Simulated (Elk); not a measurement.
Cu3Pd: eigenvalues along the path

```
CELL_PARAMETERS angstrom
3.69700 0.00000 0.00000
0.00000 3.69700 0.00000
0.00000 0.00000 3.65900
ATOMIC_POSITIONS crystal
Cu 0.00000 0.50000 0.50000
Cu 0.50000 0.00000 0.50000
Cu 0.50000 0.50000 0.00000
Pd 0.00000 0.00000 0.00000
```

Atom numbers follow the list: Cu1, Cu2, Cu3, Pd4.

The geometry is COD entry 1525112, unchecked; take it as a test cell.

Spin polarisation is left out, and whether a magnetic state lies lower isn't shown here.

These are results of Elk 11.2.3 with local patches, DFT, PBE, all-electron APW+lo, Dirac cores, scalar-relativistic bands with second-variational spin-orbit coupling, not measurements.

Settings: a Γ-centred 9×9×9 k mesh, Fermi–Dirac smearing of 0.0816 eV, R·Kmax = 8 on the mean sphere radius, lmax = 10, no spin polarisation; no run of a second program bears this one out, and levels, gaps and moments can depend on Elk's basis and start; second-variational spin–orbit splittings of p shells run somewhat low.

Path points, in fractions of the reciprocal vectors: Γ (0.000, 0.000, 0.000), X (0.000, 0.500, 0.000), M (0.500, 0.500, 0.000), Z (0.000, 0.000, 0.500), R (0.000, 0.500, 0.500), A (0.500, 0.500, 0.500). Levels in eV from the Fermi level, one of each degenerate spinor pair; bands 27 to 81, counted from the lowest band of the run. The gap is zero.

```
# k(1/Å) point b27 b29 b31 b33 b35 b37 b39 b41 b43 b45 b47 b49 b51 b53 b55 b57 b59 b61 b63 b65 b67 b69 b71 b73 b75 b77 b79 b81
0.000 Γ -8.70 -5.20 -5.19 -4.46 -4.45 -4.41 -4.32 -2.79 -2.76 -2.57 -1.80 -1.75 -1.31 -1.24 -1.17 -1.16 -0.84 -0.83 -0.47 -0.43 -0.31 1.93 2.01 2.19 8.21 8.23 8.49 12.17
0.283 - -8.36 -5.08 -5.04 -4.35 -4.34 -4.29 -4.22 -2.86 -2.69 -2.51 -1.87 -1.73 -1.58 -1.55 -1.40 -1.19 -1.02 -0.97 -0.93 -0.77 -0.39 0.57 2.91 3.12 8.21 8.49 10.26 11.50
0.567 - -7.41 -5.10 -4.68 -4.10 -4.01 -3.95 -3.92 -3.12 -2.48 -2.45 -2.40 -2.27 -2.07 -1.75 -1.71 -1.61 -1.48 -1.37 -1.18 -1.07 -1.07 -0.42 4.77 4.97 8.14 8.58 9.36 9.57
0.850 X -6.07 -6.06 -4.45 -3.89 -3.66 -3.65 -3.53 -3.33 -3.09 -3.00 -2.35 -2.34 -1.99 -1.95 -1.89 -1.87 -1.78 -1.57 -1.52 -1.17 -1.16 -0.42 6.85 7.05 7.16 7.25 8.07 8.73
1.133 - -5.87 -5.77 -4.28 -3.82 -3.77 -3.56 -3.54 -3.28 -3.17 -3.00 -2.60 -2.57 -1.99 -1.91 -1.88 -1.87 -1.81 -1.50 -1.26 -1.21 -1.06 -0.70 4.56 4.81 7.59 7.72 8.74 10.59
1.416 - -5.43 -4.99 -4.03 -3.89 -3.65 -3.56 -3.39 -3.26 -3.17 -2.98 -2.85 -2.80 -2.06 -2.03 -2.00 -1.94 -1.85 -1.72 -1.47 -1.25 -0.55 -0.53 2.29 2.33 8.52 9.29 9.62 10.73
1.700 M -5.16 -4.16 -4.11 -4.11 -3.59 -3.54 -3.35 -3.12 -3.04 -2.99 -2.88 -2.88 -2.17 -2.17 -2.15 -2.01 -1.86 -1.83 -1.61 -1.59 -0.01 0.02 1.06 1.18 9.41 10.81 10.84 11.13
2.000 - -5.82 -4.57 -4.17 -3.85 -3.73 -3.59 -3.52 -3.20 -3.08 -3.03 -2.84 -2.66 -2.17 -2.08 -1.97 -1.91 -1.70 -1.63 -1.42 -1.31 -0.87 0.21 1.20 3.12 7.79 9.50 10.78 11.08
2.300 - -7.27 -4.69 -4.60 -4.08 -4.04 -3.93 -3.89 -3.05 -2.59 -2.49 -2.47 -2.34 -2.32 -2.01 -1.66 -1.61 -1.42 -1.29 -1.23 -1.08 -0.90 0.80 1.43 5.32 6.52 8.72 11.61 11.70
2.601 - -8.32 -5.03 -5.03 -4.35 -4.33 -4.28 -4.21 -2.85 -2.70 -2.51 -1.86 -1.74 -1.61 -1.55 -1.40 -1.24 -1.19 -0.97 -0.95 -0.73 -0.53 1.54 1.75 3.23 8.49 9.44 9.51 10.44
2.901 Γ -8.70 -5.20 -5.19 -4.46 -4.45 -4.41 -4.32 -2.79 -2.76 -2.57 -1.80 -1.75 -1.31 -1.24 -1.17 -1.16 -0.84 -0.83 -0.47 -0.43 -0.31 1.93 2.01 2.19 8.21 8.23 8.49 12.17
3.187 - -8.36 -5.06 -5.04 -4.35 -4.34 -4.29 -4.22 -2.82 -2.71 -2.53 -1.84 -1.76 -1.57 -1.56 -1.40 -1.21 -1.01 -0.98 -0.92 -0.77 -0.44 0.74 2.91 2.98 8.19 8.27 10.57 11.57
3.474 - -7.38 -5.06 -4.66 -4.09 -4.02 -3.96 -3.90 -3.08 -2.50 -2.45 -2.42 -2.29 -2.04 -1.72 -1.70 -1.62 -1.49 -1.39 -1.19 -1.10 -1.02 -0.47 4.79 4.87 8.08 8.44 9.47 9.54
3.760 Z -6.03 -6.01 -4.43 -3.86 -3.68 -3.62 -3.55 -3.31 -3.09 -3.00 -2.32 -2.30 -1.99 -1.96 -1.89 -1.88 -1.82 -1.58 -1.49 -1.20 -1.19 -0.47 6.86 7.09 7.13 7.20 8.01 8.63
4.043 - -5.82 -5.74 -4.26 -3.81 -3.77 -3.59 -3.52 -3.27 -3.16 -3.02 -2.58 -2.56 -1.99 -1.91 -1.88 -1.87 -1.81 -1.49 -1.27 -1.21 -1.06 -0.73 4.65 4.87 7.50 7.59 8.53 10.36
4.326 - -5.40 -4.96 -4.02 -3.88 -3.66 -3.59 -3.39 -3.25 -3.18 -3.00 -2.84 -2.80 -2.05 -2.04 -1.98 -1.94 -1.85 -1.71 -1.46 -1.25 -0.52 -0.50 2.36 2.41 8.41 9.14 9.42 10.52
4.610 R -5.14 -4.14 -4.09 -4.09 -3.63 -3.58 -3.35 -3.15 -3.03 -3.01 -2.89 -2.88 -2.17 -2.16 -2.13 -1.98 -1.85 -1.82 -1.58 -1.56 0.04 0.07 1.13 1.23 9.27 10.62 10.65 10.99
4.822 - -5.17 -4.53 -4.49 -4.07 -3.40 -3.13 -3.10 -3.02 -2.97 -2.88 -2.83 -2.76 -2.31 -2.29 -2.28 -2.26 -1.69 -1.51 -1.44 -1.41 0.03 0.07 1.08 1.11 7.79 8.54 8.60 9.74
5.035 - -5.24 -4.97 -4.93 -4.14 -3.24 -2.93 -2.85 -2.84 -2.59 -2.52 -2.52 -2.47 -2.45 -2.31 -2.30 -2.24 -1.49 -1.21 -1.19 -1.11 -0.01 0.04 0.73 0.89 6.19 6.66 6.73 7.59
5.247 - -5.31 -5.25 -5.21 -4.25 -3.06 -2.93 -2.82 -2.82 -2.67 -2.61 -2.60 -2.54 -1.79 -1.65 -1.61 -1.49 -1.35 -1.02 -0.98 -0.86 -0.12 -0.04 0.04 0.41 5.20 5.34 5.42 6.12
5.459 A -5.35 -5.34 -5.30 -4.29 -3.01 -2.96 -2.82 -2.82 -2.66 -2.63 -2.62 -2.55 -1.35 -1.28 -1.27 -0.96 -0.90 -0.89 -0.87 -0.74 -0.71 -0.30 -0.14 -0.13 4.83 4.87 4.96 5.60
5.760 - -5.33 -5.17 -5.10 -4.20 -3.14 -2.95 -2.89 -2.77 -2.63 -2.58 -2.57 -2.50 -2.13 -1.96 -1.92 -1.80 -1.32 -1.07 -0.95 -0.90 -0.49 -0.38 0.84 1.24 4.94 5.19 6.31 7.01
6.060 - -5.45 -5.15 -4.55 -3.87 -3.68 -3.26 -3.18 -3.01 -2.87 -2.79 -2.68 -2.62 -2.39 -2.37 -2.17 -2.15 -1.37 -1.15 -1.11 -0.99 -0.89 -0.74 2.81 3.29 5.17 5.48 9.41 10.47
6.361 - -5.81 -5.72 -4.24 -3.91 -3.79 -3.53 -3.44 -3.24 -3.24 -2.93 -2.58 -2.55 -2.12 -2.09 -1.91 -1.82 -1.48 -1.44 -1.31 -1.22 -1.16 -0.72 5.10 5.50 5.90 6.19 10.30 10.97
6.661 Z -6.03 -6.01 -4.43 -3.86 -3.68 -3.62 -3.55 -3.31 -3.09 -3.00 -2.32 -2.30 -1.99 -1.96 -1.89 -1.88 -1.82 -1.58 -1.49 -1.20 -1.19 -0.47 6.86 7.09 7.13 7.20 8.01 8.63
6.903 - -6.76 -5.24 -4.47 -3.95 -3.85 -3.76 -3.71 -3.20 -2.84 -2.77 -2.45 -2.28 -2.17 -2.01 -1.80 -1.69 -1.63 -1.50 -1.27 -1.21 -1.02 -0.57 4.71 5.89 7.06 8.32 8.68 9.82
7.144 - -7.19 -4.75 -4.56 -4.07 -4.01 -3.91 -3.86 -3.06 -2.62 -2.55 -2.43 -2.37 -2.32 -1.99 -1.67 -1.62 -1.44 -1.35 -1.23 -1.16 -0.82 0.23 2.27 5.25 6.70 8.46 10.61 11.28
7.386 - -7.20 -4.77 -4.56 -4.07 -4.01 -3.92 -3.86 -3.08 -2.61 -2.54 -2.43 -2.40 -2.31 -1.99 -1.67 -1.62 -1.43 -1.35 -1.22 -1.15 -0.80 0.18 2.36 5.23 6.73 8.45 10.49 11.23
7.628 - -6.79 -5.28 -4.48 -3.96 -3.83 -3.76 -3.72 -3.23 -2.82 -2.77 -2.47 -2.32 -2.15 -2.01 -1.81 -1.68 -1.62 -1.50 -1.26 -1.19 -1.02 -0.53 4.82 5.83 7.15 8.29 8.58 10.03
7.869 X -6.07 -6.06 -4.45 -3.89 -3.66 -3.65 -3.53 -3.33 -3.09 -3.00 -2.35 -2.34 -1.99 -1.95 -1.89 -1.87 -1.78 -1.57 -1.52 -1.17 -1.16 -0.42 6.85 7.05 7.16 7.25 8.07 8.73
```

Cost: the Elk run behind this (4 atoms in its input) took 25 min on one thread of Arm Neoverse N1. Command: `OMP_NUM_THREADS=1 elk`. The host was shared, so the time is rough.
